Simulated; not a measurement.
MoSe2 (P6_3/mmc): from strained cells to moduli

```xyz
6
Lattice="3.3204 0.0000 0.0000 -1.6602 2.8755 0.0000 0.0000 0.0000 13.6368" Properties=species:S:1:pos:R:3 pbc="T T T"
Mo    0.0000    1.9170    3.4092
Mo    1.6602    0.9585   10.2276
Se    0.0000    1.9170    8.5738
Se    1.6602    0.9585    1.7554
Se    0.0000    1.9170   11.8814
Se    1.6602    0.9585    5.0630
```

The conventional cell has a = 3.320 Å, b = 3.320 Å, c = 13.637 Å, α = 90.00°, β = 90.00°, γ = 120.00°. Mo (atom 1) is surrounded by 6 Se at 2.53 Å. Se (atom 3) is surrounded by 3 Mo at 2.53 Å.

Computed, not measured; unless marked otherwise by r²SCAN, all-electron LAPW, scalar-relativistic. k mesh 8×8×2, strains of ±0.003, fixed occupations, basis error target 1 meV/atom. The cell was relaxed by PAW under this functional, which moved its volume by +8 % from the database entry's.

The cell is hexagonal and carries a residual pressure of 0.00 GPa at this level. Each strain component that symmetry leaves independent is applied at ±0.003, the ions relax wherever a strain frees them, and the stress (tension positive, GPa) is read. Shears are engineering strains, γ = 2ε.

```csv
strain,size,σxx,σyy,σzz,σyz,σxz,σxy
xx,-0.003,-0.5232,-0.1286,-0.0290,0.0000,0.0000,0.0000
xx,+0.003,0.5102,0.1281,0.0018,0.0000,0.0000,0.0000
zz,-0.003,-0.0163,-0.0163,-0.0781,0.0000,0.0000,0.0000
zz,+0.003,0.0145,0.0145,0.0466,0.0000,0.0000,0.0000
yz,-0.003,-0.0006,-0.0003,-0.0140,-0.0235,0.0000,0.0000
yz,+0.003,-0.0006,-0.0003,-0.0140,0.0235,0.0000,0.0000
```

A central difference gives one constant, for example C11 ≈ (0.5102 − (-0.5232))/(0.006) = 172.2 GPa; the program then imposes the crystal's symmetry on the whole matrix.

**Question.** What are the independent elastic constants?

**Answer.** C11 = 172.2, C12 = 42.8, C13 = 5.1, C33 = 20.8, C44 = 7.8 GPa.

**Question.** Is the crystal stable against homogeneous strain?

**Answer.** The least eigenvalue of the 6×6 matrix is 7.8 GPa, so yes.

**Question.** What moduli does a random aggregate of grains have?

**Answer.** Voigt and Reuss bounds: B from 18.7 to 52.4 and G from 14.0 to 36.9 GPa; their means are B = 35.5 and G = 25.4 GPa. Then E = 9BG/(3B + G) = 61.6 GPa, ν = (3B − 2G)/(6B + 2G) = 0.211 and B/G = 1.40, on the brittle side of Pugh's 1.75 (a rule of thumb, made for metals; it doesn't predict ductility here).

**Question.** With the density of 6.476 g/cm³, how fast does sound travel, and what Debye temperature follows?

**Answer.** 

```tsv
direction	slow (m/s)	middle (m/s)	fast (m/s)
x	1101	3161	5157
y	1101	3161	5157
z	1101	1101	1792
```

The mean of v⁻³ over directions and branches gives v_m = 1711 m/s and θ_D = (ħ/k_B) v_m (6π²n)^(1/3) = 183 K, n being atoms per volume. Young's modulus spans 19 to 161 GPa over directions, and the universal anisotropy index is 9.97.

**Question.** How far do the constants move if PAW replaces LAPW in the same cell?

**Answer.** 

```csv
constant,LAPW (GPa),PAW (GPa),difference
C11,172.2,172.1,-0.1
C12,42.8,42.9,0.1
C13,5.1,5.2,0.1
C33,20.8,20.6,-0.2
C44,7.8,7.8,0.0
```

Keep in mind: no dispersion correction, so the spacing and stiffness between layers or molecules are poor; the frozen-core PAW files of the compared runs were fitted under PBE, their cores solved anew for this functional.

Time and hardware: of two timed runs behind this (r2SCAN elastic-constant; inputs of 6 atoms), the shorter took 3.2 min of wall time and the longer 15 min, on 2 threads of Intel Xeon 6975P-C (Granite Rapids). Launch command: `dft run input.yaml --threads 2 --pin off --max-ram 6144MiB --backend cpu --events-out ev --progress --plain --runs-dir out`. The hosts were shared with other jobs. The program was a development build.
